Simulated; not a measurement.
## Cs2AgBiBr6: the gap against volume

Cs2AgBiBr6, Fm-3m, a = 11.484 Å. The structure is a COD entry; whether it is the stable form wasn't checked. The program: PBE, PAW, 420 eV, Γ-centred 4×4×4 mesh on 10 atoms, Gaussian smearing 0.02 eV; no spin polarisation. Shape and atoms are relaxed at each volume; x = ln(V/V0) with V0 = 37.864 Å³/atom. The gap is read at the mesh points alone.

```
      x gap y (eV)
-0.0619       1.222
-0.0305       1.275
 0.0000       1.327
 0.0296       1.375
 0.0583           ?
```

Task: Fit a straight line to the other rows, give the volume deformation potential of the gap and its pressure coefficient, and predict the missing gap. B0 = 20.5 GPa.

Result: Means x = -0.01570, y = 1.2997; Σ(Δx)² = 0.004652, ΣΔxΔy = 0.007795; the slope is their ratio. y = 1.326 + 1.676 x. The slope is the deformation potential a = dE_g/d ln V = 1.68 eV, and dE_g/dP = −a/B0 = -81.8 meV/GPa. At x = 0.0583 the fit asked for gives 1.424 eV. The run gave 1.424 eV, the same to the digits shown. The form still works here, 31 % of the fitted range beyond its end.

Spin-orbit coupling is left out, which matters for the bands of heavy elements.

Wall time of the runs with 10 atoms in the input, where recorded: PBE relaxation (4 runs), 13 to 14 s each on 2 threads of virtual AMD Turin (Zen 5); PBE cell relaxation, 30 s on 2 threads of Arm Neoverse V2. The times give a sense of scale, and aren't a controlled comparison. The hosts were shared with other jobs. The program was a development build.
